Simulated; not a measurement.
Runs of the program on TaF3. Symmetry: Pm-3m, No. 221, cubic system. The conventional cell has a = 3.901 Å, b = 3.901 Å, c = 3.901 Å, α = 90.00°, β = 90.00°, γ = 90.00°. Ta (site symmetry m-3m) is surrounded by 6 F at 1.95 Å. F (site symmetry 4/mmm) has 2 Ta at 1.95 Å as nearest neighbours.

```tsv
task	level	potentials or basis	cell	k mesh	cutoff (eV)	smearing	basis error allowed	mesh quality	gap on the mesh (eV)	pressure (GPa)
relaxation of cell and atoms	PBEsol	all-electron LAPW, scalar-relativistic	relaxed	7 × 7 × 7	-	fermi-dirac 0.05 eV	0.002 eV/atom	not flagged	-	0.0
relaxation of cell and atoms	PBEsol	all-electron LAPW, scalar-relativistic	relaxed to 10 GPa	7 × 7 × 7	-	fermi-dirac 0.05 eV	0.002 eV/atom	not flagged	-	10.0
phonons	PBEsol	all-electron LAPW, scalar-relativistic	as given	7 × 7 × 7	501	fermi-dirac 0.05 eV	0.002 eV/atom	not flagged	none	-
relaxation of cell and atoms	PBEsol	all-electron LAPW, scalar-relativistic	relaxed to 20 GPa	7 × 7 × 7	-	fermi-dirac 0.05 eV	0.002 eV/atom	not flagged	-	20.0
band structure	LDA	all-electron LAPW, scalar-relativistic	as given	7 × 7 × 7	467	fermi-dirac 0.05 eV	0.002 eV/atom	not flagged	-	15.6
band structure	PBEsol	all-electron LAPW, scalar-relativistic	as given	7 × 7 × 7	467	fermi-dirac 0.05 eV	0.002 eV/atom	not flagged	-	20.5
density of states	PBEsol	all-electron PAW datasets made for the crystal	as given	7 × 7 × 7	540	fermi-dirac 0.05 eV	-	not flagged	none	20.5
band structure	r2SCAN	all-electron LAPW, scalar-relativistic	as given	7 × 7 × 7	467	fermi-dirac 0.05 eV	0.002 eV/atom	not flagged	-	(a)
single point	PBEsol	all-electron LAPW, scalar-relativistic	as given	4 × 4 × 4	467	fermi-dirac 0.03 eV	0.002 eV/atom	coarse	none	20.5
relaxation of cell and atoms	PBEsol	all-electron LAPW, scalar-relativistic	relaxed to 5 GPa	7 × 7 × 7	-	fermi-dirac 0.05 eV	0.002 eV/atom	not flagged	-	5.0
relaxation of cell and atoms	PBEsol	all-electron LAPW, scalar-relativistic	relaxed to 30 GPa	7 × 7 × 7	-	fermi-dirac 0.05 eV	0.002 eV/atom	not flagged	-	30.0
```

Alike in all rows: no spin polarisation.

**Question.** Fill in the values left out.

**Answer.** (a) 22.3.

Caveats: some runs use coarse meshes; spin-orbit coupling is left out, which moves the levels of the heavy elements (some runs); so large a pressure means that the cell lies far from this level's equilibrium, or that cutoff or potentials fall short (some runs); a metal's response needs a denser mesh (some runs); the program warned that the printed levels may be off, so bands, gaps and densities of states are rough (some runs); the density of states is complete only up to the lowest level of the last band computed (some runs); the k mesh is thin for a metal, which can move the energy by tens of meV per atom (some runs).

A k mesh can miss the band edges, and the runs leave out spin-orbit coupling on Ta.

A gap of «none» marks a metal or a gap under the smearing width.

The runs don't all hold the same shells in valence.

Runs at the PBE level aren't shown here.

Timing: 11 timed runs behind this took 6.6 s to 2.6 min of wall time each (median 29 s), on 2 threads of Arm Neoverse V1 or Arm Neoverse V2. Of these: PBEsol single point (4 atoms), 7.7 s; LDA band structure (4 atoms), 21 s; PBEsol band structure (4 atoms), 23 s; r2SCAN band structure (4 atoms), 26 s; PBEsol cell relaxation (5 runs, 4 atoms), 29 to 56 s each; PBEsol phonon run, 2.6 min. Launch command: `dft run input.yaml --threads 2 --pin off --max-ram 8192MiB --backend cpu --events-out ev --progress --plain --runs-dir out`. Each time covers all that its run computed. The hosts were shared, so the times are rough. The program was a development build.
